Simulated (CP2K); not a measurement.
Crystal: LiAg.

```
Ag Li
1.0
     3.16800    0.00000    0.00000
     0.00000    3.16800    0.00000
     0.00000    0.00000    3.16800
Ag Li
1 1
Direct
  0.50000 0.50000 0.50000
  0.00000 0.00000 0.00000
```

Base run:

```yaml
Program: CP2K 2026.2
Functional: PBEsol
Potentials_or_basis: POTENTIAL_UZH Ag GTH-PBE-q11, Li GTH-PBE-q3; TZVP-MOLOPT-PBE-GTH basis
Density_cutoff: 9184 eV
k_mesh: 8 × 8 × 8
Occupations: fermi-dirac, width 0.05 eV
Spin: no spin polarisation
```

Its results: band gap on the k mesh none (metal or under the smearing width); pressure -2.4 GPa.

Task: After a change of settings the same cell gave: band gap on the k mesh none (metal or under the smearing width); pressure -4.5 GPa. Which change was it?
A. functional from PBEsol to vdW-DF-cx
B. functional from PBEsol to HLE16
C. functional from PBEsol to TPSS
D. functional from PBEsol to AM05

Result: B.

Caveats: the potentials were made for another functional, which shifts forces and pressure; the basis of atomic orbitals isn't converged, which shifts pressures, moduli and gaps; the potentials were made for a functional far from this one (some runs).

Timing: 8 timed runs behind this (inputs of 2 atoms) needed 44 to 97 s of wall time each (median 45 s), on one thread of Arm Neoverse V1 or Arm Neoverse V2. Among them: PBEsol single point, 44 s; AM05 single point, 45 s; HLE16 single point, 46 s; TPSS single point, 97 s. Each time covers all that its run computed. The hosts were shared, so the times are rough.
